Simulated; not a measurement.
Calculated ²⁵Mg nuclear quadrupole resonance for MgH₂SeO₅

Cell: a computed structure from the Materials Project (it need not be an observed phase), atoms as given.

Space group C2/c (No. 15); a = 7.0391, b = 8.2413, c = 7.7828 Å, β = 116.16°.

```csv
site,Wyckoff,site symmetry,x,y,z
Mg,4d,-1,0.2500,0.7500,0.0000
H,8f,1,0.0826,0.0504,0.2041
Se,4e,2,0.5000,0.9154,0.7500
O9,8f,1,0.5192,0.8009,0.5833
O13,8f,1,0.7173,0.0328,0.8491
O17,4e,2,0.5000,0.3772,0.7500
```

One atom of each set is listed; the run and its k-mesh use a cell of 18 atoms with edges of 5.42, 5.42, 7.78 Å.

Computed with an electronic-structure code: DFT, PBE, plane waves and PAW, scalar-relativistic, 420 eV cutoff, Γ-centred 5×5×3 k-points, Fermi–Dirac smearing 0.02 eV.

²⁵Mg: I = 5/2, Q = 199.4 mb (year-2017 value). Static lattice, zero field.

Question: The simulated lines lie at 1.17, 1.84 MHz. What are |C_Q|, η and |V_zz| at Mg?

Answer: For I = 5/2 and η = 0 the lines are 3|C_Q|/20 and twice that; η pulls their ratio below 2. Here |C_Q| = 6.38 MHz, η = 0.47 and |V_zz| = 1.32 × 10²¹ V/m². The calculation gives V_zz positive; the lines don't show the sign. The site has 6 O at 2.04–2.23 Å.

The largest force is 0.3 eV/Å, so the atoms aren't at the calculated equilibrium and relaxing them would move these values.

Cost: the run behind this (18 atoms in its input) took 44 s of wall time on one thread of Arm Neoverse V1. Launch command: `dft run input.yaml --threads 1 --pin off --max-ram 2560MiB --backend cpu --events-out ev --progress --plain --runs-dir out`. The host was shared with other jobs. The program was a development build.
